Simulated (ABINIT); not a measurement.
# MgTe (F-43m) in ABINIT: settings compared, part 2 of 2

ABINIT 10.8.3 (patched build). The steps go on from the part before.

## (3) Single point, LDA

run.abi

```
# Pseudopotentials
pp_dirpath "./"
pseudos "Te.GGA_PBE-JTH.xml, Mg.GGA_PBE-JTH.xml"

# Structure
acell 4.5707365703 4.5707365703 4.5707365703 Angstrom
rprim
     0.0000000000     0.7071067812     0.7071067812
     0.7071067812     0.0000000000     0.7071067812
     0.7071067812     0.7071067812     0.0000000000
ntypat 2
znucl 52 12
natom 2
typat 1 2
xred
     0.2500000000     0.2500000000     0.2500000000
     0.0000000000     0.0000000000     0.0000000000

# Plane-wave basis
ecut 23.0
pawecutdg 45.0

# k points
kptopt 1
ngkpt 7 7 7
nshiftk 1
shiftk 0.0 0.0 0.0

# Exchange and correlation
ixc 7

# Bands and occupations
nband 12
occopt 3
tsmear 0.00183747

# SCF cycle
nstep 100
tolvrs 1.0e-9

# Output
iomode 3
prtwf 0
prteig 0
prtebands 0
enunit 1
prtden 1
prtvha 1
prtvclmb 1
prtpot 1
```

Potentials or basis: JTH PAW PBE v2.0.

Launch:

```
$ abinit run.abi > log 2>&1
```

run.abo:

```text
.Version 10.8.3 of ABINIT
 Symmetries : space group F-4 3 m (#216); Bravais cF (face-center cubic)
================================================================================
 Values of the parameters that define the memory need of the present run
     intxc =       0    ionmov =       0      iscf =      17    lmnmax =       8
     lnmax =       4     mgfft =      40  mpssoang =       2    mqgrid =    3001
     natom =       2  nloc_mem =       2    nspden =       1   nspinor =       1
    nsppol =       1      nsym =      24    n1xccc =       1    ntypat =       2
    occopt =       3   xclevel =       1
       mpw =        2417          nfft =       64000          nkpt =          20
 PAW method is used; the additional fine FFT grid is defined by:
   mgfftf=        54    nfftf =    157464
================================================================================
================================================================================

--------------------------------------------------------------------------------
------------- Echo of variables that govern the present computation ------------
--------------------------------------------------------------------------------
 -outvars: echo values of preprocessed input variables --------
            acell      8.6374403115E+00  8.6374403115E+00  8.6374403115E+00 Bohr
              amu      1.27600000E+02  2.43050000E+01
             ecut      2.30000000E+01 Hartree
           enunit           1
              ixc           7
         kptrlatt        7    0    0      0    7    0      0    0    7
          kptrlen      6.04620822E+01
            natom           2
            nband          12
            ngfft          40      40      40
          ngfftdg          54      54      54
             nkpt          20
            nstep         100
             nsym          24
           ntypat           2
           occopt           3
        pawecutdg      4.50000000E+01 Hartree
        prtebands           0
           prteig           0
           prtpot           1
         prtvclmb           1
           prtvha           1
            prtwf           0
            rprim      0.0000000000E+00  7.0710678120E-01  7.0710678120E-01
                       7.0710678120E-01  0.0000000000E+00  7.0710678120E-01
[... 155 lines left out ...]
    1      0.00000000000000     0.00000000000000    -0.00000000000000
    2     -0.00000000000000    -0.00000000000000     0.00000000000000
 frms,max,avg= 1.8177841E-29 2.6566840E-29   0.000E+00  0.000E+00  0.000E+00 e/A
 length scales=  8.637440311538  8.637440311538  8.637440311538 bohr
              =  4.570736570300  4.570736570300  4.570736570300 angstroms
 Fermi (or HOMO) energy (eV) =  -3.18747   Average Vxc (eV)=  -8.08682
 Eigenvalues (   eV  ) for nkpt=  20  k points:
 kpt#   1, nband= 12, wtk=  0.00292, kpt=  0.0000  0.0000  0.0000 (reduced coord)
 -78.64935  -46.07591  -46.07591  -46.07591  -14.59745   -4.33156   -4.33156   -4.33156
  -2.14080    1.08550    1.08550    1.08550
 prteigrs : prtvol=0 or 1, do not print more k-points.

--- !EnergyTerms
iteration_state     : {dtset: 1, }
comment             : Components of total free energy in Hartree
kinetic             :  5.92751007734341E+00
hartree             :  2.03571377555872E+01
xc                  : -5.22606061210571E+00
Ewald energy        : -2.94622449333995E+01
psp_core            :  4.27563024543421E+00
local_psp           : -5.72475439267031E+01
PAW spherical_terms : -1.05859017328389E+01
internal            : -7.19614731266825E+01
'-kT*entropy'       : -4.07179853323804E-13
total_energy        : -7.19614731266829E+01
total_energy_eV     : -1.95817144007995E+03
...

--- !EnergyTermsDC
iteration_state     : {dtset: 1, }
comment             : '"Double-counting" decomposition of free energy'
band_energy         : -1.82601718538885E+01
Ewald energy        : -2.94622449333995E+01
psp_core            :  4.27563024543421E+00
xc_dc               : -2.10151100954620E+01
PAW spherical_terms : -7.49957759126690E+00
internal            : -7.19614742285828E+01
'-kT*entropy'       : -4.07179853323804E-13
total_energy_dc     : -7.19614742285832E+01
total_energy_dc_eV  : -1.95817147006418E+03
...

--- !EnergyTermsWithPAWCore
iteration_state     : {dtset: 1, }
comment             : 'Components of total free energy, including PAW core contributions'
Total energy        : -6.98858749709560E+03
Total energy DC     : -6.98858749819750E+03
Total energy (eV)   : -1.90169153697302E+05
Total energy DC (eV): -1.90169153727286E+05
...

 Cartesian components of stress tensor (hartree/bohr^3)
  sigma(1 1)=  4.73029811E-05  sigma(3 2)=  0.00000000E+00
  sigma(2 2)=  4.73029811E-05  sigma(3 1)=  0.00000000E+00
  sigma(3 3)=  4.73029811E-05  sigma(2 1)=  0.00000000E+00

-Cartesian components of stress tensor (GPa)         [Pressure= -1.3917E+00 GPa]
- sigma(1 1)=  1.39170175E+00  sigma(3 2)=  0.00000000E+00
- sigma(2 2)=  1.39170175E+00  sigma(3 1)=  0.00000000E+00
- sigma(3 3)=  1.39170175E+00  sigma(2 1)=  0.00000000E+00

== END DATASET(S) ==============================================================
================================================================================

 -outvars: echo values of variables after computation  --------
            acell      8.6374403115E+00  8.6374403115E+00  8.6374403115E+00 Bohr
           etotal     -7.1961474229E+01
            fcart      1.7221425958E-31  2.7984817182E-31 -5.1664277875E-31
                      -1.7221425958E-31 -2.7984817182E-31  5.1664277875E-31
            rprim      0.0000000000E+00  7.0710678120E-01  7.0710678120E-01
                       7.0710678120E-01  0.0000000000E+00  7.0710678120E-01
                       7.0710678120E-01  7.0710678120E-01  0.0000000000E+00
           strten      4.7302981133E-05  4.7302981133E-05  4.7302981133E-05
                       0.0000000000E+00  0.0000000000E+00  0.0000000000E+00
           xangst      1.6159994120E+00  1.6159994120E+00  1.6159994120E+00
                       0.0000000000E+00  0.0000000000E+00  0.0000000000E+00
             xred      2.5000000000E-01  2.5000000000E-01  2.5000000000E-01
                       0.0000000000E+00  0.0000000000E+00  0.0000000000E+00
 Calculation completed.
```

Results:

* Free energy: -1958.1715 eV
* Pressure: -1.4 GPa
* Band gap on the k mesh: 2.19 eV, direct
* Valence electrons inside the program's atomic spheres: Te 3.23; Mg 8.21

Levels at points of the mesh, in eV from the valence-band top:
| k point | band 4 | band 5 | band 6 | band 7 | band 8 | band 9 | band 10 | band 11 | band 12 |
| --- | --- | --- | --- | --- | --- | --- | --- | --- | --- |
| (0.00, 0.00, 0.00) | -41.74 | -10.27 | 0.00 | 0.00 | 0.00 | 2.19 | 5.42 | 5.42 | 5.42 |

Caveat: the PAW data sets were made with another functional, which shifts forces and pressure a little; spin-orbit coupling is left out, which moves the levels of the heavy elements. Expect the measured gap to be larger: semilocal functionals such as LDA lack the derivative discontinuity.

## (4) Single point, PBEsol

run.abi: that of step 3 with these lines changed.

```diff
@@ -21,2 +21,3 @@
 pawecutdg 45.0
+pawxcdev 0
 
@@ -29,3 +30,3 @@
 # Exchange and correlation
-ixc 7
+ixc -116133
```

Launch:

```
$ abinit run.abi > log 2>&1
```

The run converged. Its results:

| Quantity | Value |
| --- | --- |
| Free energy | -1954.7986 eV |
| Pressure | -0.3 GPa |
| Band gap on the k mesh | 2.31 eV, direct |
| Valence electrons inside the program's atomic spheres | Te 3.21; Mg 8.20 |

Levels at points of the mesh, in eV from the valence-band top:
```csv
k point,band 6,band 7,band 8,band 9,band 10,band 11
"(0.00, 0.00, 0.00)",0.00,0.00,0.00,2.31,5.45,5.45
```

Caveat: the PAW data sets were made with another functional, which shifts forces and pressure a little; spin-orbit coupling is left out, which moves the levels of the heavy elements.

## (5) Single point, RPBE

run.abi: that of step 4 with these lines changed.

```diff
@@ -30,3 +30,3 @@
 # Exchange and correlation
-ixc -116133
+ixc 15
```

Launch:

```
$ abinit run.abi > log 2>&1
```

Results (log left out):

| Quantity | Value |
| --- | --- |
| Free energy | -1956.5693 eV |
| Pressure | 1.9 GPa |
| Band gap on the k mesh | 2.61 eV, direct |
| Valence electrons inside the program's atomic spheres | Te 3.22; Mg 8.20 |

Levels at points of the mesh, in eV from the valence-band top:
| k point | band 4 | band 5 | band 6 | band 7 | band 8 | band 9 | band 10 | band 11 | band 12 |
| --- | --- | --- | --- | --- | --- | --- | --- | --- | --- |
| (0.00, 0.00, 0.00) | -41.78 | -10.13 | 0.00 | 0.00 | 0.00 | 2.61 | 5.55 | 5.55 | 5.55 |

Caveat: the PAW data sets were made with another functional, which shifts forces and pressure a little; spin-orbit coupling is left out, which moves the levels of the heavy elements; an odd mesh through Γ misses points on the zone boundary, where band edges often lie.

## (6) Single point, BLYP

run.abi: that of step 5 with these lines changed.

```diff
@@ -30,3 +30,3 @@
 # Exchange and correlation
-ixc 15
+ixc -106131
```

Potentials or basis: JTH PAW PBE v2.0.

Launch:

```
$ abinit run.abi > log 2>&1
```

Results (log left out):

* Free energy: -1958.5421 eV
* Pressure: 2.1 GPa
* Band gap on the k mesh: 2.50 eV, direct
* Valence electrons inside the program's atomic spheres: Te 3.24; Mg 8.21

Levels at points of the mesh, in eV from the valence-band top:
| k point | band 5 | band 6 | band 7 | band 8 | band 9 | band 10 | band 11 | band 12 |
| --- | --- | --- | --- | --- | --- | --- | --- | --- |
| (0.00, 0.00, 0.00) | -10.20 | 0.00 | 0.00 | 0.00 | 2.50 | 5.57 | 5.57 | 5.57 |

Caveat: the PAW data sets were made with another functional, which shifts forces and pressure a little; spin-orbit coupling is left out, which moves the levels of the heavy elements. Expect the measured gap to be larger: semilocal functionals such as BLYP lack the derivative discontinuity.

## (7) Summary

| level | gap on the mesh (eV) | pressure (GPa) |
| --- | --- | --- |
| PBE | 2.42 | 0.8 |
| LDA | 2.19 | -1.4 |
| PBEsol | 2.31 | -0.3 |
| RPBE | 2.61 | 1.9 |
| BLYP | 2.50 | 2.1 |

Alike in all rows: task single point; potentials or basis JTH PAW PBE v2.0; no spin polarisation; cell as given; k mesh 7 × 7 × 7; cutoff (eV) 626; smearing fermi-dirac 0.05 eV.

On the cell as given the gap runs from 2.19 eV (LDA) to 2.61 eV (RPBE). The pressure there spans -1.4 GPa (LDA) to 2.1 GPa (BLYP); a positive pressure means that this level wants a larger cell, a negative one a smaller.

Caveats: spin-orbit coupling is left out, which moves the levels of the heavy elements; the PAW data sets were made with another functional, which shifts forces and pressure a little (some runs); an odd mesh through Γ misses points on the zone boundary, where band edges often lie (some runs).

Total energies depend on the potentials used, so only differences within one code and one set of settings carry meaning.
